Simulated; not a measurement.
# Straining InAs

The calculation used an electronic-structure code, DFT PBEsol, scalar-relativistic, plane waves, PAW. Settings: 420 eV cutoff, 12×12×8 k-mesh, Gaussian smearing of 0.10 eV, no spin polarisation.

Reference structure (relaxed):

```xyz
4
Lattice="4.2946 0.0000 0.0000 -2.1473 3.7192 0.0000 0.0000 0.0000 7.0577" Properties=species:S:1:pos:R:3 pbc="T T T"
In    2.1473    1.2397    3.5327
In    0.0000    2.4795    0.0039
As    2.1473    1.2397    6.1751
As    0.0000    2.4795    2.6463
```

Deformation: all cell vectors scaled alike, the atoms relaxed, all within the symmetry that the strain leaves. Energies are extrapolated to zero smearing. Stress is positive in compression, on the Cartesian axes of the cell above. Gaps are Kohn–Sham gaps over the whole zone.

```
strain (%)  ΔE (meV/atom) a (Å) b (Å) c (Å)  σxx (GPa)  σyy (GPa)  σzz (GPa) gap (eV)
      -4.5          105.3  4.101  4.101  6.740      10.47      10.47      10.83      0.37
      -3.0           44.1  4.166  4.166  6.846       6.23       6.23       6.35      0.13
      -1.5           10.4  4.230  4.230  6.952       2.76       2.76       2.85     metal
      +0.0            0.0  4.295  4.295  7.058      -0.01      -0.01      -0.01     metal
      +1.5            9.4  4.359  4.359  7.164      -2.21      -2.21      -2.30     metal
      +3.0           35.5  4.423  4.423  7.269      -3.97      -3.97      -4.04     metal
      +4.5           75.6  4.488  4.488  7.375      -5.32      -5.32      -5.41     metal
```

This wurtzite form isn't the usual stable structure of the compound.

Cost: 9 of the runs behind this (inputs of 4 atoms) needed 31 to 99 s of wall time each (median 47 s), on one thread of Arm Neoverse V1 or Intel Xeon Platinum 8259CL (Skylake/Cascade Lake). For example: PBEsol single point, 31 s; PBEsol relaxation (6 runs), 47 to 99 s each. This isn't a like-for-like benchmark. The hosts were shared with other jobs. The program was a development build.
